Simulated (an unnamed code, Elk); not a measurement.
# YAu: Kohn–Sham core eigenvalues

```
CELL_PARAMETERS angstrom
3.55900 0.00000 0.00000
0.00000 3.55900 0.00000
0.00000 0.00000 3.55900
ATOMIC_POSITIONS crystal
Y 0.50000 0.50000 0.50000
Au 0.00000 0.00000 0.00000
```

Atom numbers follow the list: Y1, Au2.

The conventional cell has a = 3.559 Å, b = 3.559 Å, c = 3.559 Å, α = 90.00°, β = 90.00°, γ = 90.00°. Y (atom 1) is surrounded by 8 Au at 3.08 Å. Au (atom 2) has 8 Y at 3.08 Å as nearest neighbours.

The cell is COD entry 1510318, as deposited and not checked against the literature; nothing was relaxed.

Method: Elk 11.2.3 with local patches, DFT, PBE, all-electron APW+lo, Dirac cores, scalar-relativistic bands.

Numerical set-up: a Γ-centred 9×9×9 k mesh, Fermi–Dirac smearing of 0.0816 eV, R·Kmax = 8 on the mean sphere radius, lmax = 10, no spin polarisation; the unnamed code's LAPW agrees with Elk's plain run of this crystal in finding no gap (where the two part, Elk's levels and gaps are left out).

Levels are Kohn–Sham eigenvalues in eV below the Fermi level. Cores are solved by the Dirac equation on point nuclei, without Breit or QED terms; the bands are scalar-relativistic. These are initial-state values: measured binding energies are usually larger (except deep s levels of the heaviest atoms), while splittings and shifts carry over better.

Y1 (sphere radius 2.59 bohr, 36.77 e inside): 1s 16855.3, 2s 2305.0, 2p1/2 2103.6, 2p3/2 2026.9, 3s 363.67, 3p1/2 289.59, 3p3/2 277.59, 3d3/2 147.28, 3d5/2 145.14
Au2 (sphere radius 2.79 bohr, 78.36 e inside): 1s 80656.2, 2s 14218.4, 2p1/2 13632.4, 2p3/2 11796.4, 3s 3354.5, 3p1/2 3091.5, 3p3/2 2686.3, 3d3/2 2250.7, 3d5/2 2163.7, 4s 726.79, 4p1/2 614.68, 4p3/2 517.51, 4d3/2 334.36, 4d5/2 316.26, 5s 106.16

(1) What are the spin–orbit splittings of the core shells of Au2?

Shifts from these values (positive: deeper below the Fermi level) under changes of the run:

| change | Y1 1s (eV) | Y1 3d5/2 (eV) | Au2 1s (eV) | Au2 5s (eV) |
| --- | --- | --- | --- | --- |
| volume scaled by 0.97 | -0.13 | -0.12 | +0.08 | +0.09 |
| functional PBEsol | -11.48 | -0.08 | ? | +0.02 |
| functional LDA | -25.38 | ? | -64.93 | +0.12 |

(2) What belongs in the row "functional PBEsol", column "Au2 1s (eV)"?

(3) Fill in "Y1 3d5/2 (eV)" for the row "functional LDA".

## Answers

(1) 2p 1836.0 eV, 3p 405.2 eV, 3d 87.0 eV, 4p 97.2 eV, 4d 18.1 eV.

(2) -28.35.

(3) +0.08.

Wall time with 2 atoms in the input: unnamed code, 33 s, on one thread of Arm Neoverse V1 (where recorded). Time covers all that its run computed. Some hosts were shared with other jobs. The unnamed code was a development build.
